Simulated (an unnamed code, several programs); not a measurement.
An 8-atom cell of LaAlH6 (R-3m) from a materials database, relaxed with r2SCAN in the unnamed code (plane waves, PAW): it is trigonal, R-3m (No. 166); a = 6.523 Å, c = 6.297 Å in the conventional setting, 9.67 Å³ an atom. La has 12 H at 2.44 Å; Al has 6 H at 1.72 Å; H has 1 Al at 1.72 Å and 2 La at 2.44 Å. The cell was then scaled with its shape and fractional coordinates held, which makes it stiffer than a relaxed compression. No spin polarisation and no zero-point or thermal motion.

```csv
V (Å³/atom),E (meV/atom)
9.089,9.33
9.379,2.21
9.669,0.00
10.249,7.83
```

Task: Pass a cubic E = c₀ + c₁u + c₂u² + c₃u³, with u = V − 9.597 Å³, through these points.

Result: c₀ = 0.12, c₁ = -3.606, c₂ = 26.421, c₃ = -4.2369 (meV and Å³).

Task: Where is the minimum, and what bulk modulus follows?

Result: dE/du = 0 at u = +0.069, so V₀ = 9.67 Å³. B = V₀ d²E/dV² = 9.67 × (2c₂ + 6c₃u) = 9.67 × 51.077 = 494 meV/Å³, and 1 meV/Å³ is 0.16022 GPa: 79 GPa. A third-order Birch-Murnaghan fit to all five points gives 9.67 Å³ and 79 GPa.

Task: Predict the energy and the pressure at the withheld volume, 9.959 Å³.

Result: With u = +0.362: E ≈ 2.08 meV and P = −dE/dV ≈ -2.22 GPa. The run gives 2.06 meV and, from its stress, -2.21 GPa.

Timing: 5 of the runs behind this (r2SCAN single point; inputs of 8 atoms) took 3.5 to 5 s of wall time each (median 4.1 s), on 2 threads of Arm Neoverse V1. Launch command: `dft run input.yaml --threads 2 --pin off --max-ram 3686MiB --backend cpu --events-out ev --progress --plain --runs-dir out`. The hosts were shared with other jobs. The unnamed code was a development build.
